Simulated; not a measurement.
A run of the program is set up as follows.

Contents of input.yaml:

```yaml
crystal:
  lattice:
    - [4.5108652591, 0.0, 0.0]
    - [-2.2554326296, 3.9065239075, 0.0]
    - [0.0, 0.0, 7.52254615]
  atoms:
    - { symbol: Eu, position: [0.0, 0.0, 0.0], spin: 7.0, spin_axis: [7.0, 0.0, 0.0] }
    - { symbol: Sb, position: [0.3333333333, 0.6666666667, 0.26742567] }
    - { symbol: Sb, position: [0.6666666667, 0.3333333333, 0.73257433] }
    - { symbol: Zn, position: [0.3333333333, 0.6666666667, 0.63849701] }
    - { symbol: Zn, position: [0.6666666667, 0.3333333333, 0.36150299] }
hamiltonian:
  xc: pbe
  pseudopotentials: { kind: paw_fr }
magnetization:
  noncollinear: true
  spin_orbit: true
kpoints:
  mp_grid: { grid: [5, 5, 3] }
  band_path:
    path:
      - [[0.0, 0.0, 0.0], [0.5, 0.0, 0.0], [0.3333333333, 0.3333333333, 0.0], [0.0, 0.0, 0.0], [0.0, 0.0, 0.5], [0.5, 0.0, 0.5], [0.3333333333, 0.3333333333, 0.5], [0.0, 0.0, 0.5]]
      - [[0.5, 0.0, 0.5], [0.5, 0.0, 0.0]]
      - [[0.3333333333, 0.3333333333, 0.0], [0.3333333333, 0.3333333333, 0.5]]
    npoints: 14
scf:
  occupations: { method: fermi_dirac, width: 0.05 }
  n_extra_bands: 12
output:
  forces: true
  stress: true
  eigenvalues: true
  fatbands: true
  write_density: true
  write_potential: true
  elf: true
  volumetric_format: npy
```

Potentials or basis: built-in PAW.

The run is started by

```console
$ dft run input.yaml --threads 2 --pin off --max-ram 5632MiB --backend cpu --events-out ev --progress --plain --runs-dir out
```

(1) Estimate the absolute moment.

(2) Estimate the net moment.

(3) Predict the pressure.

(4) Predict the largest force.

Results:

(1) 7.06 μB per cell.

(2) 6.90 μB per cell.

(3) 0.8 GPa.

(4) 0.163 eV/Å.

Caveat: a cell with one magnetic atom can't hold antiferromagnetic order, which such compounds often take; without U or exact exchange the f levels are misplaced, which can close gaps and shift moments and volumes; the thresholds are loose for stress.

Cost: the PBE band structure with spin-orbit coupling behind this (5 atoms in its input) needed 3.8 min (wall time) on 2 threads of Intel Xeon Platinum 8488C (Sapphire Rapids), with a peak memory of 1.9 GiB. The host was shared, and the program was a development build.
